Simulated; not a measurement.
# TiRh under changes of volume

One of the cells (14.955 Å³/atom); the others are scaled copies at fixed shape and fractional positions:

```
Rh Ti
1.0
     2.98800    0.00000    0.00000
     0.00000    2.98800    0.00000
     0.00000    0.00000    3.35000
Rh Ti
1 1
Direct
  0.00000 0.00000 0.00000
  0.50000 0.50000 0.50000
```

| Item | Value |
| --- | --- |
| Program | unnamed code |
| Functional | LDA |
| Potentials or basis | all-electron LAPW, scalar-relativistic |
| Cutoff | 263 eV (chosen from the basis error) |
| Basis error allowed | 0.001 eV/atom |
| k mesh | 9 × 9 × 8 |
| Occupations | fermi-dirac, width 0.05 eV |
| Spin | no spin polarisation |

| volume (Å³/atom) | energy over the lowest point (meV/atom) | pressure (GPa) |
| --- | --- | --- |
| 14.057 | 0.00 | 0.2 |
| 14.356 | 3.93 | -4.3 |
| 14.656 | ? | ? |
| 14.955 | 34.91 | -11.9 |
| 15.254 | 60.31 | -15.1 |
| 15.553 | 91.36 | -18.0 |
| 15.852 | 127.44 | -20.5 |

Problem. What does the run at 14.656 Å³/atom give?

Solution. Energy over the lowest point 15.86 meV/atom; pressure -8.3 GPa.

Worked out: A Birch-Murnaghan fit of order 3 (a polynomial in V^(-2/3)) to the other rows has its minimum at 14.07 Å³/atom with B0 = V·E''(V) = 224 GPa and B' = 4.4 at fixed shape and positions, which overstates the stiffness. It gives 15.88 meV/atom at 14.656 Å³/atom, against the run's 15.86, and -dE/dV = -8.4 GPa, against -8.3.

Energies are extrapolated to zero smearing.

Time and hardware: 7 timed runs behind this (LDA single point; inputs of 2 atoms) took 16 to 21 s of wall time each (median 18 s), on one thread of Intel Xeon at 2.7 GHz. Launch command: `dft run input.yaml --threads 1 --pin off --max-ram 3072MiB --backend cpu --events-out ev --progress --plain --runs-dir out`. The hosts were shared, so the times are rough. The program was a development build.
